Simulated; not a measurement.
# BaSn₅: a prediction, then the measurements

Theory: DFT PBE, scalar-relativistic, plane waves, PAW.

Plane waves to 420 eV, a k mesh through Γ of 12×12×6 on the computed 6-atom cell and Gaussian smearing (0.10 eV); no spin polarisation.

Relaxed structure, symmetry kept:

```yaml
crystal:
  lattice:
    - [5.43580, 0.00000, 0.00000]
    - [-2.71790, 4.70754, 0.00000]
    - [0.00000, 0.00000, 7.23528]
  atoms:
    - { symbol: Ba, position: [0.00000, 0.00000, 0.50000] }
    - { symbol: Sn, position: [0.66667, 0.33333, 0.79185] }
    - { symbol: Sn, position: [0.00000, 0.00000, 0.00000] }
    - { symbol: Sn, position: [0.66667, 0.33333, 0.20815] }
    - { symbol: Sn, position: [0.33333, 0.66667, 0.20815] }
    - { symbol: Sn, position: [0.33333, 0.66667, 0.79185] }
```

| Property | Result |
| --- | --- |
| Space group | P6/mmm (No. 191) |
| Volume per atom | 30.86 Å³ |
| Formation energy from the elements' standard states (uncorrected) | -0.308 eV/atom |
| Kohn–Sham band gap | none (metal) |
| Density of states at the Fermi level | 3.01 states/eV per cell |
| Löwdin character within 0.5 eV of the Fermi level | Sn 5p 77 %, Sn 5s 13 %, unprojected 8 % |
| Bader charges (e) | Ba (1 in the cell) 1.16, Sn (4 in the cell) -0.26, Sn (1 in the cell) -0.12 |

Spin-orbit coupling is left out, which matters for the bands of heavy elements.

**Measured values to compare with.**

From “Physical properties of single crystalline BaSn5”, 2012, arxiv:1201.5861, for a powder of BaSn5 at 300 K: lattice constant a 5.368 ± 0.004 Å; lattice constant c 7.097 ± 0.004 Å.

Against the measured lattice constant a of BaSn5, 5.368 Å (300 K; powder; the paper above), the calculated 5.436 Å is off by +1.3 %. 2 values of this kind are on record (5.368 to 5.37 Å); this one was drawn at random, those with a stated uncertainty first. A measured lattice constant c of BaSn5 is 7.097 Å (300 K; powder; the paper above); the calculated 7.235 Å misses it by +1.9 %. The calculation is for 0 K without zero-point motion.

Cost: 1 run of about 3.5 core-minutes, on Arm Neoverse V1 (shared hosts).